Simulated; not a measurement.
TaC:

```
CELL_PARAMETERS angstrom
0.00000 2.22300 2.22300
2.22300 0.00000 2.22300
2.22300 2.22300 0.00000
ATOMIC_POSITIONS crystal
Ta 0.00000 0.00000 0.00000
C 0.50000 0.50000 0.50000
```

| Quantity | Value |
| --- | --- |
| Program | unnamed code |
| Task | relaxation of cell and atoms |
| Functional | PBEsol0 |
| Potentials or basis | built-in PAW |
| Cutoff | 420 eV (not typed: the program's choice for these potentials) |
| k mesh | 5 × 5 × 5 |
| Occupations | fermi-dirac, width 0.05 eV |
| Spin | no spin polarisation |

At the start: volume 10.99 Å³/atom.

Question: Where does the relaxation end?

Answer: It ends after 5 steps and the volume is 10.83 Å³/atom (-1.4 %); space group Fm-3m (No. 225, to 0.05 Å).

Step by step:
```csv
step,energy change (eV),largest force (eV/Å),volume (Å³)
1,0.0000,0.0000,21.97
2,-0.0036,0.0000,21.46
3,-0.0054,0.0000,21.67
4,-0.0054,0.0000,21.66
5,-0.0048,0.0000,21.66
```

Final structure:
```
Ta C
1.0
     0.00000    2.21253    2.21253
     2.21253    0.00000    2.21253
     2.21253    2.21253    0.00000
Ta C
1 1
Direct
  0.00000 0.00000 0.00000
  0.50000 0.50000 0.50000
```

Caveat: the k mesh is coarse (spacing up to 0.49 Å⁻¹), so the values aren't converged, least of all with exact exchange; the plane-wave basis is chosen anew once the cell has moved, so the energies of steps on either side of that aren't comparable; the PAW data sets come from PBE, with cores solved anew for the run's functional, which leaves a small shift of forces and pressure.

Cost: the PBEsol0 cell relaxation behind this (2 atoms in its input) took 29 s (wall time) on 2 threads of Arm Neoverse V1, with a peak memory of 0.62 GiB. The command was `dft run input.yaml --threads 2 --pin off --max-ram 5632MiB --backend cpu --events-out ev --progress --plain --runs-dir out`. The host was shared, and the program was a development build.
